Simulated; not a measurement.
Cu3Sn:

```
Sn Cu
1.0
     0.00000    3.08303    3.08303
     3.08303    0.00000    3.08303
     3.08303    3.08303    0.00000
Sn Cu
1 3
Direct
  0.00000 0.00000 0.00000
  0.25000 0.25000 0.25000
  0.75000 0.75000 0.75000
  0.50000 0.50000 0.50000
```

The cell comes from a database or a generator and needn't be the stable form of this composition.

Program: an electronic-structure code. Alike in all runs: task band structure; potentials or basis built-in PAW; no spin polarisation; cell as given; k mesh 4 × 4 × 4; smearing fermi-dirac 0.05 eV; the mesh is coarse, so values aren't converged.

Order these runs on this cell by their pressure, lowest first.
A. level LDA; cutoff (eV) 420
B. level r2SCAN; cutoff (eV) 500
C. level PBEsol; cutoff (eV) 420

A (-11.4 GPa), C (-7.2 GPa), B (-5.5 GPa).

Caveats: all runs use coarse meshes; the PAW data sets come from PBE, with cores solved anew for the run's functional, which leaves a small shift of forces and pressure.

Not every run made on this cell is shown here.

Wall-clock times with 4 atoms in the input: PBEsol band structure, 5.4 s; LDA band structure, 8.5 s; r2SCAN band structure, 11 s. They ran on 2 threads of Arm Neoverse V1. This isn't a like-for-like benchmark. The hosts were shared, and the program was a development build.
